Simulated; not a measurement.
**ThTe: settings compared**

The command:

```bash
dft run input.yaml --threads 1 --pin off --max-ram 2560MiB --backend cpu --events-out ev --progress --plain --runs-dir out
```

Input:

```yaml
crystal:
  lattice:
    - [3.852024, 0.0, 0.0]
    - [0.0, 3.852024, 0.0]
    - [0.0, 0.0, 3.852024]
  atoms:
    - { symbol: Th, position: [0.0, 0.0, 0.0] }
    - { symbol: Te, position: [0.5, 0.5, 0.5] }
  symmetry: { tolerance: 0.0003 }
kpoints:
  mp_grid: { grid: [5, 5, 5], shift: [0, 0, 0] }
magnetization:
  spin_polarized: false
scf:
  occupations: { method: fermi_dirac }
hamiltonian:
  pseudopotentials: { kind: paw }
  xc: pbe
basis:
  ecutwfc: 420
output:
  forces: true
  stress: true
  eigenvalues: true
  write_density: true
  write_potential: true
  elf: true
  volumetric_format: npy
```

Origin of the cell: a database entry, scaled a little.

The smearing width isn't typed, so it takes its default of 0.1 eV.

Output of this run (shortened):

```
SCF iter   1: F=—  HF=-20215.803691 eV  Δρ=5.55e-3  dr2=1.61e-2
SCF iter   2: F=—  HF=-20215.801512 eV  Δρ=3.40e-3  dr2=6.55e-3
SCF iter   3: F=—  HF=-20215.800598 eV  Δρ=4.96e-4  dr2=1.41e-4
SCF iter   4: F=—  HF=-20215.800584 eV  Δρ=1.98e-4  dr2=2.43e-5
SCF iter   5: F=—  HF=-20215.800615 eV  Δρ=5.46e-5  dr2=8.44e-7
SCF iter   6: F=—  HF=-20215.800615 eV  Δρ=1.50e-5  dr2=1.39e-7
SCF iter   7: F=-20215.800615 eV  HF=-20215.800615 eV  Δρ=2.93e-6  dr2=4.43e-9
SCF 1 converged in 7 iterations: F = -20215.800615 eV  dr2 = 4.43e-9
SCF converged after 7 iterations
Free energy (F): -20215.800615 eV
Harris-Foulkes:  -20215.800615 eV  (|F-HF|=2.39e-9)
Internal energy: -20215.736882 eV  (E = F + TS)
E sigma→0 (E₀):  -20215.768749 eV
Entropy (-TS):   -0.063734 eV (-31.867 meV/atom)
Fermi energy:    15.272970 eV
--- Per-component energies (eV) ---
  E_band       = -183.201049
  E_kinetic    = 407.211918
  E_local      = -1369.196460  (includes V_loc(G=0)·N_el)
  E_nonlocal   = -151.845239
  E_hartree    = 820.744135
  E_xc         = -514.032692
  E_vxc        = -283.164733  (∫ρ·V_xc dr)
  E_paw        = -16711.762491  (= ΣΔE_a)
  E_vpaw       = -427.691966  (= ΣTr[D̂ρ^β])
  E_aug_tail   = -0.000180  (compensation charges beyond the density's cutoff)
  E_ewald      = -2696.855873
  E_smearing   = -0.063734  (= −TS)
  Σ components = -20215.800615   (vs F -20215.800615, Δ=0.00e0)
--- Forces (eV/Å), atoms counted from 1 ---
  atom   1  Th    -0.000000     0.000000     0.000000
  atom   2  Te     0.000000     0.000000     0.000000
  max |Σ_I F_I| component: 0.0 eV/Å
--- Stress (GPa, compression-positive) ---
        0.257192       0.000000       0.000000
       -0.000000       0.257192       0.000000
       -0.000000       0.000000       0.257192
  P = ⅓ Tr σ = 0.2572 GPa (2.572 kbar)
```

The same input was run again with these changes:

1. `crystal.symmetry` { tolerance: 0.0003 } → { detect: false }; `scf.initial_density.chi_scale` default → 0.3
2. `magnetization` { spin_polarized: false } → { spin_polarized: true } (starts: ferro); `accuracy` default → low; typed moments: Th1 2, Te2 3
3. `kpoints.mp_grid.grid` [5, 5, 5] → [4, 4, 4]; `crystal.symmetry` { tolerance: 0.0003 } → { detect: false }
4. `hamiltonian.hubbard` default → { sites: [{ species: Th, l: f, u_eff: 2.0 }], double_counting: amf }

| run | end | SCF iterations | P (GPa) | max force component (eV/Å) | moment (μB) | ΔE(σ→0) (meV/atom) |
| --- | --- | --- | --- | --- | --- | --- |
| base | converged | 7 | 0.26 | 0.000 | – | 0 |
| 1 | converged | 9 | 0.26 | 0.000 | – | 0.00 |
| 2 | converged | 12 | 0.26 | 0.000 | 0.00 | 0.00 |
| 3 | converged | 6 | 1.11 | 0.000 | – | 75.76 |
| 4 | converged | 7 | 0.24 | 0.000 | – | – |

Energies are compared only where functional, datasets, charge and starting cell are the same.

Not properties of the system: run 3 (too coarse or loose: `kpoints.mp_grid.grid` = [4, 4, 4]).

Caveats of the base run: no spin-orbit coupling, though heavy elements are present; the k mesh is coarse if the cell is a metal.

Run 2: a starting moment was lost; typed moments were cut to what the open shells hold.

Time of the base run: 1.2 s on 1 thread of Arm Neoverse V2, with other jobs on the host, peak memory 0.3 GiB, from the program's own first density.
